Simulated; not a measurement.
# CuBiSCl2: the cost of one run

Program: an electronic-structure code. Level of theory: reference: DFT r2SCAN, plane waves, PAW, scalar-relativistic, no spin polarisation. These are calculated values, not measurements.

2 further runs of the same task are left out: 2 that didn't finish.

**1. The starting structure**

The structure is orthorhombic, space group Cmcm (No. 63). The conventional cell has a = 3.965 Å, b = 12.773 Å, c = 8.588 Å, α = 90.00°, β = 90.00°, γ = 90.00°. Bi (site symmetry m2m) has 2 S at 2.65 Å and 2 Cl at 2.76 Å as nearest neighbours. Around Cl (site symmetry m) lie 1 Bi at 2.76 Å and 2 Cu at 2.79 Å. Cu (site symmetry 2/m) is surrounded by 2 S at 2.29 Å and 4 Cl at 2.79 Å. S (site symmetry m2m) has 2 Cu at 2.29 Å and 2 Bi at 2.65 Å as nearest neighbours.

Coordinates:

```
Bi Cl Cu S
1.0
     3.96507    0.00000    0.00000
     1.98253   -6.38667    0.00000
     0.00000    0.00000   -8.58848
Bi Cl Cu S
2 4 2 2
Direct
  0.29970 0.40060 0.75000
  0.70030 0.59940 0.25000
  0.35239 0.29522 0.43825
  0.64761 0.70478 0.93825
  0.64761 0.70478 0.56175
  0.35239 0.29522 0.06175
  0.00000 0.00000 0.50000
  0.00000 0.00000 0.00000
  0.93727 0.12546 0.75000
  0.06273 0.87454 0.25000
```

**2. Reference**

input.yaml reads:

```yaml
crystal:
  lattice:
    - [3.965067, 0.0, 0.0]
    - [1.982533, -6.386665, 0.0]
    - [0.0, 0.0, -8.58848]
  atoms:
    - { symbol: Bi, position: [0.2997, 0.4006, 0.75] }
    - { symbol: Bi, position: [0.7003, 0.5994, 0.25] }
    - { symbol: Cl, position: [0.35239, 0.29522, 0.43825] }
    - { symbol: Cl, position: [0.64761, 0.70478, 0.93825] }
    - { symbol: Cl, position: [0.64761, 0.70478, 0.56175] }
    - { symbol: Cl, position: [0.35239, 0.29522, 0.06175] }
    - { symbol: Cu, position: [0.0, 0.0, 0.5] }
    - { symbol: Cu, position: [0.0, 0.0, 0.0] }
    - { symbol: S, position: [0.93727, 0.12546, 0.75] }
    - { symbol: S, position: [0.06273, 0.87454, 0.25] }
  symmetry: { tolerance: 0.0003 }
kpoints:
  mp_grid: { grid: [5, 5, 2], shift: [0, 0, 0] }
magnetization:
  spin_polarized: false
scf:
  occupations: { method: fermi_dirac }
hamiltonian:
  pseudopotentials: { kind: paw }
  xc: r2scan
basis:
  ecutwfc: 500
output:
  forces: true
  stress: true
  eigenvalues: true
  write_density: true
  write_potential: true
  elf: true
  volumetric_format: npy
```

The run is started by

```bash
> dft run input.yaml --threads 1 --pin off --max-ram 2560MiB --backend cpu --events-out ev --progress --plain --runs-dir out
```

What time and memory should one allow on 1 thread of an Arm CPU, shared host?

About 50 s, with a peak of 1 GiB.
